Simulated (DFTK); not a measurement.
LaP under changes of volume

One of the cells (27.339 Å³/atom); the others are scaled copies at fixed shape and fractional positions:

```
La P
1.0
     0.00000    3.01250    3.01250
     3.01250    0.00000    3.01250
     3.01250    3.01250    0.00000
La P
1 1
Direct
  0.00000 0.00000 0.00000
  0.50000 0.50000 0.50000
```

| Item | Value |
| --- | --- |
| Program | DFTK 0.8.2 |
| Functional | PBEsol |
| Potentials or basis | dojo.nc.sr.pbesol.v0_4_1.standard.upf (PBEsol) |
| Cutoff | 1497 eV |
| k mesh | 8 × 8 × 8 |
| Occupations | fermi-dirac, width 0.05 eV |
| Spin | no spin polarisation |

```tsv
volume (Å³/atom)	energy over the lowest point (meV/atom)	pressure (GPa)
25.699	9.07	3.1
26.245	1.66	1.3
26.792	0.00	-0.3
27.339	3.57	-1.8
27.886	11.93	-3.1
28.432	?	?
28.979	41.30	-5.4
```

Question: What does the run at 28.432 Å³/atom give?

Answer: Energy over the lowest point 24.64 meV/atom; pressure -4.3 GPa.

Worked out: A Birch-Murnaghan fit of order 3 (a polynomial in V^(-2/3)) to the other rows has its minimum at 26.68 Å³/atom with B0 = V·E''(V) = 76 GPa and B' = 3.5. It gives 24.62 meV/atom at 28.432 Å³/atom, against the run's 24.64, and -dE/dV = -4.3 GPa, against -4.3.

Energies are extrapolated to zero smearing.

Run times: 7 timed runs behind this (PBEsol single point; inputs of 2 atoms) took 3 to 3.7 min of wall time each (median 3.3 min), on one thread of Intel Xeon Platinum 8488C (Sapphire Rapids). Launch command: `julia --threads=1 run.jl`. The hosts were shared with other jobs, which can slow a run.
